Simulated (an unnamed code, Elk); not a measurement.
## HgPd: Kohn–Sham core eigenvalues

```xyz
2
Lattice="3.0300 0.0000 0.0000 0.0000 3.0300 0.0000 0.0000 0.0000 3.6920" Properties=species:S:1:pos:R:3 pbc="T T T"
Hg    0.0000    0.0000    0.0000
Pd    1.5150    1.5150    1.8460
```

Atoms are numbered in the order listed.

The geometry is COD entry 1537801, unchecked; take it as a test cell.

Spin polarisation is left out, and whether a magnetic state lies lower isn't shown here.

All numbers below come from DFT, PBE, all-electron APW+lo, Dirac cores, scalar-relativistic bands in Elk 11.2.3 with local patches.

Sampling and basis: a Γ-centred 11×11×9 k mesh, Fermi–Dirac smearing of 0.0816 eV, R·Kmax = 8 on the mean sphere radius, lmax = 10, no spin polarisation; the unnamed code's LAPW agrees with Elk's plain run of this crystal in finding no gap (where the two part, Elk's levels and gaps are left out).

Levels are Kohn–Sham eigenvalues in eV below the Fermi level. Cores are solved by the Dirac equation on point nuclei, without Breit or QED terms; the bands are scalar-relativistic. These are initial-state values: measured binding energies are usually larger (except deep s levels of the heaviest atoms), while splittings and shifts carry over better.

Hg1 (sphere radius 2.55 bohr, 78.44 e inside): 1s 83047.1, 2s 14704.5, 2p1/2 14105.4, 2p3/2 12157.3, 3s 3487.2, 3p1/2 3218.0, 3p3/2 2786.5, 3d3/2 2342.0, 3d5/2 2249.5, 4s 764.88, 4p1/2 649.54, 4p3/2 545.33, 4d3/2 357.15, 4d5/2 337.72, 4f5/2 95.57, 4f7/2 91.37, 5s 115.29

Question: List the core levels of Pd2.

Answer: 1s 24152.3, 2s 3524.9, 2p1/2 3269.4, 2p3/2 3110.0, 3s 634.84, 3p1/2 534.03, 3p3/2 506.24, 3d3/2 327.81, 3d5/2 322.27.

Question: What are the spin–orbit splittings of the core shells of Hg1?

Answer: 2p 1948.1 eV, 3p 431.5 eV, 3d 92.5 eV, 4p 104.2 eV, 4d 19.4 eV, 4f 4.2 eV.

Shifts from these values (positive: deeper below the Fermi level) under changes of the run:

| change | Hg1 1s (eV) | Hg1 5s (eV) | Pd2 1s (eV) | Pd2 3d5/2 (eV) |
| --- | --- | --- | --- | --- |
| volume scaled by 1.03 | -0.06 | -0.08 | -0.06 | -0.07 |
| functional LDA | ? | +0.08 | -30.83 | +0.19 |
| volume scaled by 1.06 | -0.12 | -0.15 | -0.11 | -0.14 |
| functional revPBE | +1.96 | 0.00 | +1.04 | -0.03 |
| volume scaled by 0.97 | +0.07 | +0.09 | +0.06 | +0.07 |
| volume scaled by 0.9405 | +0.14 | ? | +0.12 | +0.14 |

Question: What belongs in the row "volume scaled by 0.9405", column "Hg1 5s (eV)"?

Answer: +0.18.

Question: Fill in "Hg1 1s (eV)" for the row "functional LDA".

Answer: -66.31.

Wall times with 2 atoms in the input: unnamed code, 94 s, on one thread of AMD EPYC 7R43 (Zen 3), where recorded. The times give a sense of scale. Some hosts were shared with other jobs. The unnamed code was a development build.
